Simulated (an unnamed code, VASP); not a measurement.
# Cross-check of As17C (C_As) between VASP and the unnamed code, part 2 of 2

Aim: how closely do two programs agree when they are given the same cell, functional and k mesh? The cell is taken from a series of runs on this material, whose earlier steps may have relaxed, scaled, displaced or heated it; both programs get it as it stands.

VASP 6.6.1 and the unnamed code.

So far: The structure; the unnamed code: single point, PBE.

## Step 3: VASP: single point, PBE

Level of this step: PBE, spin-polarised from a ferromagnetic start; plane waves and PAW (As, C) (VASP).

The same cell, functional, mesh and smearing now go to VASP, with its own data sets.

Lines of VASP's logs that name or quote its potential files are left out.

Input file INCAR:

```
SYSTEM = As17C
PREC = Accurate
ENCUT = 520
EDIFF = 1E-06
NELM = 200
ISMEAR = -1
SIGMA = 0.01
LREAL = .FALSE.
ALGO = Normal
GGA = PE
NBANDS = 72
ISPIN = 2
MAGMOM = 0.05 0.12 0.05 0.07 0.06 0.03 0.05 0.12 0.05 0.03 0.07 0.04 0.04 0.04 0.08 0.03 0.08 0.35
LORBIT = 11
LWAVE = .FALSE.
LCHARG = .FALSE.
ISIF = 2
LDIPOL = .TRUE.
IDIPOL = 3
DIPOL = 0.5 0.5 0.5
LVHAR = .TRUE.
NUPDOWN = 3
LASPH = .TRUE.
GGA_COMPAT = .FALSE.
NELMDL = -8
KPAR = 4
```

Input file POSCAR:

```
As17C
1.0
   10.8164460205      0.0000000000      0.0000000000
   -5.4082230102      9.3673170324      0.0000000000
    0.0000000000      0.0000000000     30.0000000000
As C
17 1
Direct
    0.0019915193      0.9947155586      0.4812967565
    0.1149773089      0.2309688782      0.5220981406
    0.9973506949      0.3383741590      0.4757667643
    0.1150640172      0.5495205586      0.5258038570
    0.0018685579      0.6693092337      0.4829601307
    0.1140579503      0.8935394024      0.5311037251
    0.3269713658      0.9945322109      0.4811738433
    0.4504600341      0.2310031908      0.5220636695
    0.3442469938      0.3543332942      0.4770973335
    0.3412509944      0.6569376960      0.4771821137
    0.4494813136      0.8845032433      0.5243828505
    0.6675450767      0.0010644143      0.4769000251
    0.7790137117      0.2237565415      0.5243640731
    0.6753104711      0.3381511695      0.4756438532
    0.7683021746      0.5491287721      0.5256315428
    0.6493274390      0.6567124174      0.4771442630
    0.7689568084      0.8843617518      0.5242474313
    0.4457293180      0.5575719053      0.4943229313
```

Input file KPOINTS:

```
Automatic mesh
0
Gamma
2 2 1
0 0 0
```

The projector-augmented-wave data sets are As and C (PBE family, release 64).

Run with:

```sh
> mpirun -np 4 vasp_std
```

Numbers of over 12 decimals in the logs are rounded to 6 here.

Log:

```text
[banner, memory and clock lines left out]
running    4 mpi-ranks, on    1 nodes
 distrk:  each k-point on    1 cores,    4 groups
 distr:  one band on    1 cores,    1 groups

 POSCAR found type information on POSCAR AsC
 POSCAR found :  2 types and      18 ions
|                                                                             |
|               ----> ADVICE to this user running VASP <----                  |
|                                                                             |
|     You have a (more or less) 'large supercell' and for larger cells it     |
|     might be more efficient to use real-space projection operators.         |
|     Therefore, try LREAL= Auto in the INCAR file.                           |
|     Mind: For very accurate calculation, you might also keep the            |
|     reciprocal projection scheme (i.e. LREAL=.FALSE.).                      |
|                                                                             |

 LDA part: xc-table for (Slater+PW92), standard interpolation
 POSCAR, INCAR and KPOINTS ok, starting setup
 FFT: planning ... GRIDC
 FFT: planning ... GRID_SOFT
 FFT: planning ... GRID
 WAVECAR not read
 entering main loop
       N       E                     dE             d eps       ncg     rms          rms(c)
DAV:   1     0.664031282483E+03    0.66403E+03   -0.21852E+04  1176   0.776E+02
DAV:   2     0.564334226785E+02   -0.60760E+03   -0.57056E+03  1864   0.143E+02
DAV:   3    -0.783207260213E+02   -0.13475E+03   -0.13343E+03  1576   0.704E+01
DAV:   4    -0.850652586657E+02   -0.67445E+01   -0.66814E+01  1488   0.197E+01
DAV:   5    -0.852578260628E+02   -0.19257E+00   -0.19197E+00  1800   0.310E+00
DAV:   6    -0.852603333706E+02   -0.25073E-02   -0.25025E-02  1544   0.335E-01
DAV:   7    -0.852604022286E+02   -0.68858E-04   -0.68800E-04  1736   0.466E-02
DAV:   8    -0.852604028544E+02   -0.62575E-06   -0.60979E-06  1400   0.521E-03    0.114E+01
DAV:   9    -0.835922257393E+02    0.16682E+01   -0.65123E+00  1784   0.816E+00    0.605E+00
DAV:  10    -0.831862245457E+02    0.40600E+00   -0.22625E+00  1232   0.417E+00    0.352E+00
DAV:  11    -0.828159816568E+02    0.37024E+00   -0.76408E-01  1536   0.220E+00    0.123E+00
DAV:  12    -0.827540459816E+02    0.61936E-01   -0.10152E-01  1480   0.102E+00    0.596E-01
DAV:  13    -0.828174787376E+02   -0.63433E-01   -0.62967E-02  1480   0.536E-01    0.372E-01
DAV:  14    -0.829676849045E+02   -0.15021E+00   -0.14164E-02  1296   0.261E-01    0.274E-01
[...]
DAV:  30    -0.836212665658E+02   -0.11938E-03   -0.63164E-07  1048   0.177E-03    0.703E-04
DAV:  31    -0.836213197886E+02   -0.53223E-04   -0.18033E-07  1112   0.122E-03    0.443E-04
DAV:  32    -0.836213356117E+02   -0.15823E-04    0.25327E-08  1016   0.836E-04    0.212E-04
DAV:  33    -0.836213452704E+02   -0.96588E-05    0.14622E-08  1008   0.802E-04    0.197E-04
DAV:  34    -0.836213483477E+02   -0.30772E-05    0.11255E-07  1000   0.541E-04    0.153E-04
DAV:  35    -0.836213511321E+02   -0.27845E-05    0.12851E-07   872   0.296E-04    0.659E-05
DAV:  36    -0.836213528730E+02   -0.17409E-05    0.13206E-07   848   0.228E-04    0.386E-05
DAV:  37    -0.836213534975E+02   -0.62445E-06    0.14036E-07   808   0.136E-04
   1 F= -.83621353E+02 E0= -.83620881E+02  d E =-.945154E-03  mag=     3.0000
```

From OUTCAR (step 3):

```text
ion  position               nearest neighbor table
   1  0.002  0.995  0.481-   6 2.50   2 2.53  17 2.54
   2  0.115  0.231  0.522-   3 2.53   1 2.53   9 2.54
   3  0.997  0.338  0.476-   4 2.49  13 2.51   2 2.53
   4  0.115  0.550  0.526-   3 2.49   5 2.53  10 2.57
   5  0.002  0.669  0.483-   4 2.53  15 2.54   6 2.55
   6  0.114  0.894  0.531-   7 2.49   1 2.50   5 2.55
   7  0.327  0.995  0.481-   6 2.49   8 2.53  11 2.54
   8  0.450  0.231  0.522-  14 2.53   7 2.53   9 2.54
   9  0.344  0.354  0.477-  18 1.97   2 2.54   8 2.54
  10  0.341  0.657  0.477-  18 1.98  11 2.56   4 2.57
  11  0.449  0.885  0.524-  12 2.49   7 2.54  10 2.56
  12  0.668  0.001  0.477-  17 2.49  11 2.49  13 2.53
  13  0.779  0.224  0.524-   3 2.51  14 2.51  12 2.53
  14  0.675  0.338  0.476-  15 2.48  13 2.51   8 2.53
  15  0.768  0.549  0.526-  14 2.48   5 2.54  16 2.57
  16  0.649  0.657  0.477-  18 1.98  17 2.56  15 2.57
  17  0.769  0.884  0.524-  12 2.49   1 2.54  16 2.56
  18  0.446  0.558  0.494-   9 1.97  16 1.98  10 1.98

  LATTYP: Found a hexagonal cell.
 ALAT       =    10.8164460205
 C/A-ratio  =     2.7735542657

 Subroutine GETGRP returns: Found  1 space group operations
 (whereof  1 operations were pure point group operations)

The static configuration has the point symmetry C_1 .

 Found      4 irreducible k-points:

   k-points           NKPTS =      4   k-points in BZ     NKDIM =      4   number of bands    NBANDS=     72

   dimension x,y,z NGX =    80 NGY =   80 NGZ =  224
   dimension x,y,z NGXF=   160 NGYF=  160 NGZF=  448

   ENCUT  =  520.0 eV  38.22 Ry    6.18 a.u.  20.11 20.11 55.78*2*pi/ulx,y,z

   NELECT =      89.0000    total number of electrons

 k-points in reciprocal lattice and weights: Automatic mesh
   0.00000000  0.00000000  0.00000000       0.250
   0.50000000  0.00000000  0.00000000       0.250
   0.00000000  0.50000000  0.00000000       0.250
   0.50000000  0.50000000  0.00000000       0.250

 dipolmoment           0.000000      0.000000      0.001807 electrons x Angstroem

 average (electrostatic) potential at core
       1 -58.5005       2 -58.4856       3 -58.4041       4 -58.4422       5 -58.3952
       6 -58.4039       7 -58.4982       8 -58.4841       9 -58.6085      10 -58.5012
      11 -58.4727      12 -58.4460      13 -58.4049      14 -58.4027      15 -58.4430
      16 -58.5052      17 -58.4757      18 -58.8679

 E-fermi :  -4.3353

 spin component 1
 k-point     1 :       0.0000    0.0000    0.0000
  band No.  band energies     occupation
    ...
     45      -4.0869      1.00000
     46      -2.8123      1.00000
     47      -2.7837      1.00000
     48      -2.7625      1.00000
     49      -2.6195      0.99996
     50      -2.3719      0.00000
     51      -2.3186      0.00000
     52      -2.0836      0.00000
     53      -1.9691      0.00000
     54      -1.9312      0.00000
    ...

 k-point     2 :       0.5000    0.0000    0.0000
  band No.  band energies     occupation
    ...
     41      -4.7892      1.00000
     42      -4.6830      1.00000
     43      -4.5606      1.00000
     44      -4.5038      1.00000
     45      -3.6545      1.00000
     46      -2.4071      0.00002
     47      -2.1328      0.00000
     48      -1.9167      0.00000
     49      -1.7748      0.00000
     50      -1.6746      0.00000
    ...

 k-point     3 :       0.0000    0.5000    0.0000
  band No.  band energies     occupation
    ...
     41      -4.8257      1.00000
     42      -4.6745      1.00000
     43      -4.5477      1.00000
     44      -4.5377      1.00000
     45      -3.6617      1.00000
     46      -2.3915      0.00000
     47      -2.1851      0.00000
     48      -1.9147      0.00000
     49      -1.7504      0.00000
     50      -1.6170      0.00000
    ...

 k-point     4 :       0.5000    0.5000    0.0000
  band No.  band energies     occupation
    ...
     41      -4.7832      1.00000
     42      -4.6824      1.00000
     43      -4.5595      1.00000
     44      -4.5054      1.00000
     45      -3.6542      1.00000
     46      -2.4084      0.00002
     47      -2.1397      0.00000
     48      -1.9176      0.00000
     49      -1.7739      0.00000
     50      -1.6742      0.00000
    ...

 spin component 2
 k-point     1 :       0.0000    0.0000    0.0000
  band No.  band energies     occupation
    ...
     38      -4.9164      1.00000
     39      -4.8684      1.00000
     40      -4.7355      1.00000
     41      -4.6193      1.00000
     42      -4.5429      1.00000
     43      -4.2386      0.00006
     44      -4.1920      0.00000
     45      -3.5145      0.00000
     46      -2.6105      0.00000
     47      -2.6025      0.00000
    ...

 k-point     2 :       0.5000    0.0000    0.0000
  band No.  band energies     occupation
    ...
     39      -5.0998      1.00000
     40      -4.9871      1.00000
     41      -4.6658      1.00000
     42      -4.5707      1.00000
     43      -4.4284      0.99991
     44      -4.2952      0.01787
     45      -2.9687      0.00000
     46      -2.1887      0.00000
     47      -2.0081      0.00000
     48      -1.7869      0.00000
    ...

  Total       -4.0992316     -4.4805043      0.7217222      0.0060601      0.0005195     -0.0079993
  in kB       -2.1606876     -2.3616548      0.3804167      0.0031942      0.0002738     -0.0042164
  external PRESSURE =      -1.3806419 kB  Pullay stress =       0.0000000 kB

  energy-cutoff  :      520.00
  volume of cell :     3039.63
      direct lattice vectors                 reciprocal lattice vectors
    10.816446021  0.000000000  0.000000000     0.092451809  0.053377077  0.000000000
    -5.408223010  9.367317032  0.000000000     0.000000000  0.106754153  0.000000000
     0.000000000  0.000000000 30.000000000     0.000000000  0.000000000  0.033333333

 POSITION                                       TOTAL-FORCE (eV/Angst)
 -----------------------------------------------------------------------------------
     -5.35810      9.31782     14.43890         0.001040     -0.000068     -0.068363
     -0.00549      2.16356     15.66294        -0.002563      0.015312      0.064581
      8.95779      3.16966     14.27300         0.000470     -0.010918     -0.073701
     -1.72735      5.14753     15.77412         0.006125     -0.005271      0.065778
     -3.59956      6.26963     14.48880        -0.002139      0.011253     -0.060486
     -3.59876      8.37007     15.93311        -0.003431     -0.008933      0.054432
     -1.84198      9.31610     14.43522         0.001833      0.008939     -0.056279
      3.62306      2.16388     15.66191        -0.000321      0.007333      0.054037
      1.80722      3.31915     14.31292         0.003551     -0.041374     -0.049837
      0.13826      6.15374     14.31546        -0.025624      0.015562     -0.036850
      0.07820      8.28542     15.73149         0.003705     -0.006456      0.059117
      7.21471      0.00997     14.30700        -0.005916      0.018269     -0.088054
      7.21603      2.09600     15.73092        -0.005022      0.000915      0.073844
      5.47566      3.16757     14.26932        -0.000975     -0.018713     -0.078728
      5.34049      5.14386     15.76895        -0.003142      0.007704      0.071803
      3.47177      6.15163     14.31433         0.037653      0.019506     -0.039214
      3.53455      8.28410     15.72742         0.001954     -0.010002      0.071626
      1.80573      5.22295     14.82969        -0.007197     -0.003057      0.036294
 -----------------------------------------------------------------------------------
    total drift:                                0.000232     -0.000045      0.000600

  FREE ENERGIE OF THE ION-ELECTRON SYSTEM (eV)
  ---------------------------------------------------
  free  energy   TOTEN  =       -83.6213534975 eV

  energy  without entropy=      -83.6204083438  energy(sigma->0) =      -83.62088092

 vacuum level on the upper side and lower side of the slab         1.214         1.211

 total charge
# of ion       s       p       d       tot
------------------------------------------
    1        1.296   1.356   0.040   2.691
    2        1.300   1.347   0.039   2.686
    3        1.298   1.361   0.043   2.701
    4        1.299   1.349   0.039   2.687
    5        1.302   1.345   0.038   2.685
    6        1.296   1.362   0.041   2.699
    7        1.296   1.355   0.040   2.691
    8        1.301   1.346   0.038   2.685
    9        1.277   1.375   0.061   2.713
   10        1.282   1.366   0.058   2.707
   11        1.299   1.352   0.039   2.689
   12        1.295   1.368   0.042   2.706
   13        1.298   1.356   0.042   2.695
   14        1.298   1.361   0.043   2.702
   15        1.299   1.349   0.039   2.687
   16        1.282   1.367   0.059   2.708
   17        1.299   1.352   0.039   2.690
   18        0.879   1.416   0.000   2.294
--------------------------------------------------
tot         22.895  24.484   0.738  48.117

 magnetization (x)
# of ion       s       p       d       tot
------------------------------------------
    1        0.006   0.040   0.003   0.049
    2        0.009   0.108   0.003   0.120
    3        0.003   0.039   0.003   0.045
    4        0.004   0.070   0.003   0.076
    5        0.009   0.045   0.003   0.057
    6        0.001   0.021   0.002   0.025
    7        0.006   0.039   0.003   0.048
    8        0.009   0.108   0.003   0.120
    9        0.016   0.076   0.009   0.102
   10        0.013   0.043   0.008   0.065
   11        0.005   0.070   0.002   0.077
   12        0.002   0.034   0.002   0.039
   13        0.003   0.031   0.004   0.038
   14        0.003   0.039   0.003   0.045
   15        0.004   0.071   0.003   0.078
   16        0.013   0.044   0.008   0.066
   17        0.005   0.071   0.002   0.078
   18        0.032   0.268   0.000   0.300
--------------------------------------------------
tot          0.146   1.217   0.065   1.428

[... 2 further parts left out ...]
```

## Step 4: Differences

Known differences besides the potentials themselves: VASP starts from the moments at which the unnamed code ended; the unnamed code cuts the interaction across the vacuum, VASP repeats the sheet with a dipole correction (LDIPOL); the data sets hold 259 valence electrons in the unnamed code (on its default PAW (the set named soft_2) files) and 89 in VASP; the cutoff is 420 eV in the unnamed code and 520 eV in VASP; site moments are counted in spheres of each program's own size. Total energies have different zeros and are not compared.

Both answers:

```tsv
quantity	unnamed code	VASP	difference
total moment, fixed by the input (μB)	3.00	3.00	0.00
moment on C18 (μB)	0.35	0.30	+0.05
moment on As2 (μB)	0.12	0.12	0.00
moment on As8 (μB)	0.12	0.12	0.00
moment on As9 (μB)	0.05	0.10	-0.05
moment on As17 (μB)	0.08	0.08	0.00
moment on As15 (μB)	0.08	0.08	0.00
moment on As11 (μB)	0.07	0.08	0.00
moment on As4 (μB)	0.07	0.08	0.00
```

Forces on 8 of the 18 atoms, those with the largest forces and the largest differences (eV/Å; atoms numbered as in POSCAR):

```tsv
atom	unnamed code x, y, z	VASP x, y, z
As1	-0.002, 0.000, -0.003	0.001, 0.000, -0.068
As3	0.002, -0.007, 0.000	0.000, -0.011, -0.074
As6	-0.004, -0.004, -0.020	-0.003, -0.009, 0.054
As12	-0.006, 0.011, -0.012	-0.006, 0.018, -0.088
As13	-0.005, 0.003, 0.001	-0.005, 0.001, 0.074
As14	-0.002, -0.015, -0.005	-0.001, -0.019, -0.079
As15	0.004, 0.002, 0.007	-0.003, 0.008, 0.072
As17	0.001, -0.002, 0.007	0.002, -0.010, 0.072
```

The forces differ by 38 meV/Å r.m.s., where the r.m.s. force is 0.007 eV/Å in the unnamed code and 0.038 eV/Å in VASP: the atoms lie near their places of rest in the unnamed code, so a percentage would say little (all taken over all components). Where the cell holds vacuum, a pressure given here is an average over it and none of the material.

## Step 5: Other set-ups

Further runs change the set-up of one program: the unnamed code's method, potentials or start, or VASP's data sets, cutoff or form of LDA. The table gives that difference for each run.

```tsv
run	r.m.s. force difference (meV/Å)
as above	38
VASP with the data sets As_d and C	11
```

## Step 6: Summary of results

| Item | Value |
| --- | --- |
| r.m.s. force difference (single point, PBE) | 38 meV/Å |

**Reading.** The r.m.s. force difference is 38 meV/Å (single point, PBE), beyond the 12 meV/Å picked in this series as the mark of a large difference. The data sets hold unlike numbers of valence electrons (259 in the unnamed code and 89 in VASP), so part of the differences may come from the potentials. Single point, PBE, VASP with the data sets As_d and C: r.m.s. force difference goes from 38 to 11 meV/Å. How closely two codes agree says nothing of how well the functional describes the real material.

[Lines on the potential files, build, host, timing and source positions are cut from VASP's logs without a mark.]

[Logs are printed without paths, hosts, clocks, repeated set-up lines and the standing remarks that a program may print on its own settings, such as how far it seeks lower states.]

[Hosts, paths, dates, database ids (printed as entryN), source tags and the programs' standing remarks are cut or masked in the printed files.]

[VASP runs that did not converge can be left out without a line of their own.]
